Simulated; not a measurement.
The system is Te2Au.

```xyz
3
Lattice="3.5974 -2.2073 0.0000 3.5974 2.2073 0.0000 -0.0034 0.0000 5.0703" Properties=species:S:1:pos:R:3 pbc="T T T"
Au    0.0000    0.0000    0.0000
Te    2.2326    0.0000    3.6084
Te    4.9587    0.0000    1.4619
```

* Program: an electronic-structure code
* Task: single point
* Functional: PBE
* Potentials or basis: built-in PAW
* Cutoff: 420 eV (not typed: the program's choice for these potentials)
* k mesh: 7 × 7 × 5
* Occupations: fermi-dirac, width 0.05 eV
* Spin: no spin polarisation

On this cell: pressure 1.4 GPa; largest force 0.267 eV/Å; band gap on the k mesh none (metal or under the smearing width).

The same run follows on a disturbed copy (atoms moved at random, drawn with an rms of 0.05 Å):

```xyz
3
Lattice="3.5974 -2.2073 0.0000 3.5974 2.2073 0.0000 -0.0034 0.0000 5.0703" Properties=species:S:1:pos:R:3 pbc="T T T"
Au    0.0573    0.0020    0.0298
Te    2.2285    0.0094    3.6108
Te    4.9701    0.0205    1.4488
```

Task: What does the disturbed cell give?

Result: The energy (extrapolated to zero smearing) moves by +5.7 meV/atom; pressure 1.7 GPa; largest force 0.497 eV/Å; band gap on the k mesh none (metal or under the smearing width).

Forces in eV/Å, atoms in the order of the input:
```
Au  -0.371  0.047  0.000
Te   0.400 -0.015 -0.295
Te  -0.029 -0.031  0.294
```

Stress tensor (GPa, compression positive):
```
 3.82  0.02 -1.50
 0.02 -0.55 -0.05
-1.50 -0.05  1.97
```

Timing: of two timed runs behind this (PBE single point; inputs of 3 atoms), the shorter took 8.3 s of wall time and the longer 35 s, on one thread of Intel Xeon at 2.3 GHz. Launch command: `dft run input.yaml --threads 1 --pin off --max-ram 3584MiB --backend cpu --events-out ev --progress --plain --runs-dir out`. The hosts were shared with other jobs. The program was a development build.
